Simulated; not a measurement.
Ta₂O₅: Mn on a Ta site

These are results of an electronic-structure code, DFT PBEsol, scalar-relativistic, plane waves, PAW, not measurements. (420 eV cutoff, 2×2×2 k-mesh, Gaussian smearing of 0.01 eV, collinear spin)

Host crystal, relaxed:

```
Ta O
1.0
     3.83938    0.00000   -0.02739
     0.00000    3.85982    0.00000
    -1.86453    0.00000    6.51732
Ta O
2 5
Direct
  0.64637 0.00000 0.79215
  0.35363 0.00000 0.20785
  0.65055 0.50000 0.79907
  0.34945 0.50000 0.20093
  0.18550 0.00000 0.87029
  0.81450 0.00000 0.12971
  0.50000 0.00000 0.50000
```

Supercell of 28 atoms, rows in host cell vectors: 2 0 0; 0 2 0; 0 -1 1. Atoms relax at the host's cell, keeping the symmetry that the supercell leaves at the site. The cell is small, so energies carry finite-size errors of tenths of an eV. The host's Kohn–Sham gap is 2.16 eV.

Spin-orbit coupling is left out, which matters for the bands and energies of heavy elements.

Defect: Mn on a Ta site, charge 0.

Command:

```bash
dft run input.yaml --threads 4 --pin off --max-ram 10240MiB --backend cpu --events-out ev --progress --plain --runs-dir out
```

The input:

```yaml
crystal:
  lattice:
    - [7.6787604984, 0.0, -0.0547782483]
    - [0.0, 7.7196492013, 0.0]
    - [-1.8645332644, -3.8598246007, 6.5173206419]
  atoms:
    - { symbol: Mn, position: [0.3231828415, 0.396077367, 0.792154734], spin: 4.0 }
    - { symbol: Ta, position: [0.3231828415, 0.896077367, 0.792154734] }
    - { symbol: Ta, position: [0.8231828415, 0.396077367, 0.792154734] }
    - { symbol: Ta, position: [0.8231828415, 0.896077367, 0.792154734] }
    - { symbol: Ta, position: [0.1768171585, 0.603922633, 0.207845266] }
    - { symbol: Ta, position: [0.1768171585, 0.103922633, 0.207845266] }
    - { symbol: Ta, position: [0.6768171585, 0.603922633, 0.207845266] }
    - { symbol: Ta, position: [0.6768171585, 0.103922633, 0.207845266] }
    - { symbol: O, position: [0.3252726008, 0.6495345274, 0.7990690548] }
    - { symbol: O, position: [0.3252726008, 0.1495345274, 0.7990690548] }
    - { symbol: O, position: [0.8252726008, 0.6495345274, 0.7990690548] }
    - { symbol: O, position: [0.8252726008, 0.1495345274, 0.7990690548] }
    - { symbol: O, position: [0.1747273992, 0.3504654726, 0.2009309452] }
    - { symbol: O, position: [0.1747273992, 0.8504654726, 0.2009309452] }
    - { symbol: O, position: [0.6747273992, 0.3504654726, 0.2009309452] }
    - { symbol: O, position: [0.6747273992, 0.8504654726, 0.2009309452] }
    - { symbol: O, position: [0.0927510074, 0.9351474114, 0.8702948228] }
    - { symbol: O, position: [0.0927510074, 0.4351474114, 0.8702948228] }
    - { symbol: O, position: [0.5927510074, 0.9351474114, 0.8702948228] }
    - { symbol: O, position: [0.5927510074, 0.4351474114, 0.8702948228] }
    - { symbol: O, position: [0.4072489926, 0.0648525886, 0.1297051772] }
    - { symbol: O, position: [0.4072489926, 0.5648525886, 0.1297051772] }
    - { symbol: O, position: [0.9072489926, 0.0648525886, 0.1297051772] }
    - { symbol: O, position: [0.9072489926, 0.5648525886, 0.1297051772] }
    - { symbol: O, position: [0.25, 0.75, 0.5] }
    - { symbol: O, position: [0.25, 0.25, 0.5] }
    - { symbol: O, position: [0.75, 0.75, 0.5] }
    - { symbol: O, position: [0.75, 0.25, 0.5] }
  host:
    lattice:
      - [3.8393802492, 0.0, -0.0273891241]
      - [0.0, 3.8598246007, 0.0]
      - [-1.8645332644, 0.0, 6.5173206419]
    atoms:
      - { symbol: Ta, position: [0.646365683, 0.0, 0.792154734] }
      - { symbol: Ta, position: [0.353634317, 0.0, 0.207845266] }
      - { symbol: O, position: [0.6505452015, 0.5, 0.7990690548] }
      - { symbol: O, position: [0.3494547985, 0.5, 0.2009309452] }
      - { symbol: O, position: [0.1855020149, 0.0, 0.8702948228] }
      - { symbol: O, position: [0.8144979851, 0.0, 0.1297051772] }
      - { symbol: O, position: [0.5, 0.0, 0.5] }
basis:
  ecutwfc: 420
  xc_grid: 2
kpoints:
  mp_grid: { grid: [2, 2, 2], shift: [0.0, 0.0, 0.0] }
hamiltonian:
  xc: pbesol
scf:
  occupations: { method: gaussian, width: 0.01 }
output:
  forces: true
  stress: false
  eigenvalues: true
  populations: true
  charged_corrections: { defect_position: [0.32318284, 0.39607737, 0.79215473] }
magnetization:
  spin_polarized: true
relax:
  adjacent_minimum: "off"
  f_tol: 0.025
  max_steps: 45
```

From the output:

```
Warning: RAYON_NUM_THREADS=4 ignored (pool sized by the plan → 4); use --threads N
Crystal: 28 atoms, lattice volume = 385.541 Å³
Basis set: ecut = 420 eV, 7521 PW (Γ), exchange–correlation on 108×108×108 points (8 copies of the dense FFT grid, shifted against one another)
Bands: 143, of which v1, the nominal top of the filled ones, is band 113 counted from 1 (112 counted from 0)
Symmetry: 2 space group operations
Space group: Cm (ITA 8), of the structure as read, at distance tolerance 7.3e-5 Å
k-points: 6 of 8
relax step   1: F+E_penalty+E_count = -83753.23167165 eV  Δ(F+E_penalty+E_count) = +0.000e0 eV  max|allowed force component| = 1.588e0 eV/Å  Δτ_max = 0.0000 Å
relax step   2: F+E_penalty+E_count = -83753.54517776 eV  Δ(F+E_penalty+E_count) = -3.135e-1 eV  max|allowed force component| = 9.202e-1 eV/Å  Δτ_max = 0.0986 Å
relax step   3: F+E_penalty+E_count = -83753.66530991 eV  Δ(F+E_penalty+E_count) = -1.201e-1 eV  max|allowed force component| = 3.665e-1 eV/Å  Δτ_max = 0.0709 Å
relax step   4: F+E_penalty+E_count = -83753.70667270 eV  Δ(F+E_penalty+E_count) = -4.136e-2 eV  max|allowed force component| = 3.629e-1 eV/Å  Δτ_max = 0.0443 Å
relax step   5: F+E_penalty+E_count = -83753.72274896 eV  Δ(F+E_penalty+E_count) = -1.608e-2 eV  max|allowed force component| = 2.119e-1 eV/Å  Δτ_max = 0.0464 Å
relax step   6: F+E_penalty+E_count = -83753.71544034 eV  Δ(F+E_penalty+E_count) = +7.309e-3 eV  max|allowed force component| = 4.443e-1 eV/Å  Δτ_max = 0.1090 Å
relax step   7: F+E_penalty+E_count = -83753.73401659 eV  Δ(F+E_penalty+E_count) = -1.127e-2 eV  max|allowed force component| = 1.517e-1 eV/Å  Δτ_max = 0.0531 Å
relax step   8: F+E_penalty+E_count = -83753.74235057 eV  Δ(F+E_penalty+E_count) = -8.334e-3 eV  max|allowed force component| = 8.460e-2 eV/Å  Δτ_max = 0.0530 Å
relax step   9: F+E_penalty+E_count = -83753.74397977 eV  Δ(F+E_penalty+E_count) = -1.629e-3 eV  max|allowed force component| = 9.992e-2 eV/Å  Δτ_max = 0.0474 Å
relax step  10: F+E_penalty+E_count = -83753.74654917 eV  Δ(F+E_penalty+E_count) = -2.569e-3 eV  max|allowed force component| = 6.868e-2 eV/Å  Δτ_max = 0.0149 Å
relax step  11: F+E_penalty+E_count = -83753.74858313 eV  Δ(F+E_penalty+E_count) = -2.034e-3 eV  max|allowed force component| = 4.234e-2 eV/Å  Δτ_max = 0.0309 Å
relax step  12: F+E_penalty+E_count = -83753.75031079 eV  Δ(F+E_penalty+E_count) = -1.728e-3 eV  max|allowed force component| = 8.921e-2 eV/Å  Δτ_max = 0.0245 Å
relax step  13: F+E_penalty+E_count = -83753.66000902 eV  Δ(F+E_penalty+E_count) = +9.030e-2 eV  max|allowed force component| = 7.849e-1 eV/Å  Δτ_max = 0.1358 Å
relax step  14: F+E_penalty+E_count = -83753.75273960 eV  Δ(F+E_penalty+E_count) = -2.429e-3 eV  max|allowed force component| = 1.288e-1 eV/Å  Δτ_max = 0.0098 Å
relax step  15: F+E_penalty+E_count = -83753.71845940 eV  Δ(F+E_penalty+E_count) = +3.428e-2 eV  max|allowed force component| = 4.767e-1 eV/Å  Δτ_max = 0.0981 Å
relax step  16: F+E_penalty+E_count = -83753.75334634 eV  Δ(F+E_penalty+E_count) = -6.067e-4 eV  max|allowed force component| = 2.781e-1 eV/Å  Δτ_max = 0.0490 Å
relax step  17: F+E_penalty+E_count = -83753.75730242 eV  Δ(F+E_penalty+E_count) = -3.956e-3 eV  max|allowed force component| = 9.723e-2 eV/Å  Δτ_max = 0.0135 Å
relax step  18: F+E_penalty+E_count = -83753.75818105 eV  Δ(F+E_penalty+E_count) = -8.786e-4 eV  max|allowed force component| = 6.031e-2 eV/Å  Δτ_max = 0.0081 Å
relax step  19: F+E_penalty+E_count = -83753.75785422 eV  Δ(F+E_penalty+E_count) = +3.268e-4 eV  max|allowed force component| = 8.238e-2 eV/Å  Δτ_max = 0.0112 Å
relax step  20: F+E_penalty+E_count = -83753.75878996 eV  Δ(F+E_penalty+E_count) = -6.089e-4 eV  max|allowed force component| = 3.252e-2 eV/Å  Δτ_max = 0.0055 Å
relax step  21: F+E_penalty+E_count = -83753.75871710 eV  Δ(F+E_penalty+E_count) = +7.286e-5 eV  max|allowed force component| = 3.014e-2 eV/Å  Δτ_max = 0.0095 Å
relax step  22: F+E_penalty+E_count = -83753.75893714 eV  Δ(F+E_penalty+E_count) = -1.472e-4 eV  max|allowed force component| = 9.904e-3 eV/Å  Δτ_max = 0.0047 Å
SCF converged after 8 iterations
Free energy (F): -83753.758937 eV
E sigma→0 (E₀):  -83753.758795 eV
Fermi energy:    6.791996 eV
```

The relaxation gained 0.53 eV in 22 steps. Time: 7.4 min on 4 threads of Arm Neoverse V1, on a shared host, peak memory 1.7 GiB.